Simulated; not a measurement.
A relaxation computed with an electronic-structure code, from input to last step.

```yaml
crystal:
  lattice:
    - [3.8773024478, 0.0, 0.0]
    - [0.0, 3.8773024478, 0.0]
    - [0.0, 0.0, 3.8773024478]
  atoms:
    - { symbol: Cu, position: [0.0, 0.0, 0.0] }
    - { symbol: Pt, position: [0.0, 0.5, 0.5] }
    - { symbol: Pt, position: [0.5, 0.0, 0.5] }
    - { symbol: Pt, position: [0.5, 0.5, 0.0] }
basis:
  ecutwfc: 420
kpoints:
  mp_grid: { grid: [12, 12, 12] }
hamiltonian:
  xc: pbesol
scf:
  occupations: { method: gaussian, width: 0.1 }
output:
  forces: true
  stress: true
  eigenvalues: true
  write_density: true
  write_potential: true
  elf: true
  volumetric_format: npy
relax:
  adjacent_minimum: "off"
  f_tol: 0.01
  max_steps: 60
  cell: { stress_tol: 0.1 }
```

```bash
dft run input.yaml --threads 1 --pin off --max-ram 2560MiB --backend cpu --events-out ev --progress --plain --runs-dir out
```

All numbers below come from an electronic-structure code, DFT PBEsol, scalar-relativistic, plane waves, PAW.

Of 5 frames 5 are shown, positions in Å and forces in eV/Å; the SCF threshold varies from step to step. Steps run on the plane waves of an earlier cell, with a Pulay correction in the pressure. The basis is chosen afresh for the last frame, the zero of the energies, and at times for earlier ones too; energy and pressure step there, also at an unchanged geometry. The mark taken_back stands on steps that the optimiser undid.

```xyz
4
Lattice="3.8773 0.0000 0.0000 0.0000 3.8773 0.0000 0.0000 0.0000 3.8773" Properties=species:S:1:pos:R:3:forces:R:3 pbc="T T T" step=1 free_energy_over_end_meV_per_atom=8.27 pressure_GPa=-6.58
Cu    0.0000    0.0000    0.0000    0.0000    0.0000    0.0000
Pt    0.0000    1.9387    1.9387    0.0000    0.0000    0.0000
Pt    1.9387    0.0000    1.9387    0.0000    0.0000    0.0000
Pt    1.9387    1.9387    0.0000    0.0000    0.0000    0.0000
4
Lattice="3.8002 0.0000 0.0000 0.0000 3.8002 0.0000 0.0000 0.0000 3.8002" Properties=species:S:1:pos:R:3:forces:R:3 pbc="T T T" step=2 free_energy_over_end_meV_per_atom=12.54 pressure_GPa=9.34 taken_back
Cu    0.0000    0.0000    0.0000    0.0000    0.0000    0.0000
Pt    0.0000    1.9001    1.9001    0.0000    0.0000    0.0000
Pt    1.9001    0.0000    1.9001    0.0000    0.0000    0.0000
Pt    1.9001    1.9001    0.0000    0.0000    0.0000    0.0000
4
Lattice="3.8447 0.0000 0.0000 0.0000 3.8447 0.0000 0.0000 0.0000 3.8447" Properties=species:S:1:pos:R:3:forces:R:3 pbc="T T T" step=3 free_energy_over_end_meV_per_atom=-0.14 pressure_GPa=-0.50
Cu    0.0000    0.0000    0.0000    0.0000    0.0000    0.0000
Pt    0.0000    1.9223    1.9223    0.0000    0.0000    0.0000
Pt    1.9223    0.0000    1.9223    0.0000    0.0000    0.0000
Pt    1.9223    1.9223    0.0000    0.0000    0.0000    0.0000
4
Lattice="3.8420 0.0000 0.0000 0.0000 3.8420 0.0000 0.0000 0.0000 3.8420" Properties=species:S:1:pos:R:3:forces:R:3 pbc="T T T" step=4 free_energy_over_end_meV_per_atom=-0.19 pressure_GPa=0.03
Cu    0.0000    0.0000    0.0000    0.0000    0.0000    0.0000
Pt    0.0000    1.9210    1.9210    0.0000    0.0000    0.0000
Pt    1.9210    0.0000    1.9210    0.0000    0.0000    0.0000
Pt    1.9210    1.9210    0.0000    0.0000    0.0000    0.0000
4
Lattice="3.8420 0.0000 0.0000 0.0000 3.8420 0.0000 0.0000 0.0000 3.8420" Properties=species:S:1:pos:R:3:forces:R:3 pbc="T T T" step=5 free_energy_over_end_meV_per_atom=0.00 pressure_GPa=0.04
Cu    0.0000    0.0000    0.0000    0.0000    0.0000    0.0000
Pt    0.0000    1.9210    1.9210    0.0000    0.0000    0.0000
Pt    1.9210    0.0000    1.9210    0.0000    0.0000    0.0000
Pt    1.9210    1.9210    0.0000    0.0000    0.0000    0.0000
```

It took 58 s on 1 thread of Arm Neoverse V2, with other jobs on the host, peak memory 0.45 GiB.

Spin–orbit coupling is left out, which can shift energies with elements as heavy as these.